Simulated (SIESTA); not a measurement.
# LaP under changes of volume

One of the cells (27.886 Å³/atom); the others are scaled copies at fixed shape and fractional positions:

```
CELL_PARAMETERS angstrom
0.00000 3.03245 3.03245
3.03245 0.00000 3.03245
3.03245 3.03245 0.00000
ATOMIC_POSITIONS crystal
La 0.00000 0.00000 0.00000
P 0.50000 0.50000 0.50000
```

* Program: SIESTA 5.4.2
* Functional: PBEsol
* Potentials or basis: PseudoDojo 0.4 standard (PBEsol files)
* Basis: DZP (energy shift 0.003 Ry; two zetas on semicore shells)
* Grid cutoff: 800 Ry
* Energy shift: 0.003 Ry
* k mesh: 8 × 8 × 8
* Occupations: fermi-dirac, width 0.05 eV
* Spin: no spin polarisation

```csv
volume (Å³/atom),energy over the lowest point (meV/atom),pressure (GPa)
25.699,?,?
26.245,6.94,2.9
26.792,0.00,1.1
27.886,2.86,-1.8
28.432,11.53,-3.2
28.979,24.55,-4.4
```

Q: What does the run at 25.699 Å³/atom give?

A: Energy over the lowest point 20.08 meV/atom; pressure 4.8 GPa.

Worked out: A Birch-Murnaghan fit of order 3 (a polynomial in V^(-2/3)) to the other rows has its minimum at 27.18 Å³/atom with B0 = V·E''(V) = 78 GPa and B' = 3.9. It gives 20.18 meV/atom at 25.699 Å³/atom, against the run's 20.08, and -dE/dV = 4.9 GPa, against 4.8.

Energies are extrapolated to zero smearing.

Caveats: the basis of atomic orbitals isn't converged, which shifts pressures, moduli and gaps.

Run times: 6 timed runs behind this (PBEsol single point; inputs of 2 atoms) needed 52 to 64 s of wall time each (median 57 s), on one thread of Arm Neoverse V1. Launch command of the longest: `siesta LaP.fdf > LaP.out 2>&1`. The hosts were shared with other jobs.
